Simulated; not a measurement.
Method: DFT PBE, scalar-relativistic, plane waves, PAW. All cells share a 420 eV cutoff and Γ-centred k meshes spaced about 0.3 Å⁻¹ or finer (0.25 for metals, 2π included). Collinear spin in cells that started with moments and kept them past the coarse steps, no spin elsewhere.

All energies are static (0 K, no zero-point motion). All come from trial cells, and lower structures may exist.

Question: These unrelaxed guesses for GdTaO₄ are each relaxed within their symmetry. Order them by the energy at which they end, lowest first.
A.

```
Gd Ta O
1.0
     3.57788   -3.58543    0.00000
     3.57788    3.58543    0.00000
     0.00000    0.00000    3.36393
Gd Ta O
1 1 4
Direct
  0.50000 0.50000 0.00000
  0.00000 0.00000 0.50000
  0.19715 0.19715 0.00000
  0.30796 0.69204 0.50000
  0.69204 0.30796 0.50000
  0.80285 0.80285 0.00000
```

B.

```
Gd Ta O
1.0
     5.14000    0.00000    0.00000
     0.00000    5.52000    0.00000
    -0.60677    0.00000    5.32555
Gd Ta O
2 2 8
Direct
  0.00000 0.76630 0.25000
  0.00000 0.23370 0.75000
  0.50000 0.30490 0.25000
  0.50000 0.69510 0.75000
  0.74720 0.08830 0.40830
  0.25280 0.08830 0.09170
  0.72300 0.43890 0.00590
  0.27700 0.43890 0.49410
  0.25280 0.91170 0.59170
  0.74720 0.91170 0.90830
  0.72300 0.56110 0.50590
  0.27700 0.56110 0.99410
```

Answer: B (ends in P2/c, 0 meV/atom), A (ends in Cmmm, 158 meV/atom).

Spin–orbit coupling, which can matter for Ta, is left out. The 4f shell of Gd is treated without a Hubbard U, which places its levels poorly. The magnetic state reached may not be the lowest. With atoms moved at random, P2/c came back. Without a clear test, and held by symmetry: Cmmm. The P2/c cell has the structure into which a cell as deposited in COD relaxes. Some types were kept out of the candidates beforehand, so the set may lack a known form.

Run times: 5 of the runs behind this (PBE cell relaxation; inputs of 6 to 12 atoms) needed 33 s to 10 min of wall time each (median 3 min), on one thread of Intel Xeon at 2.7 GHz. Launch command: `dft run input.yaml --threads 1 --pin off --max-ram 2560MiB --backend cpu --events-out ev --progress --plain --runs-dir out`. The hosts were shared, and the program was a development build.
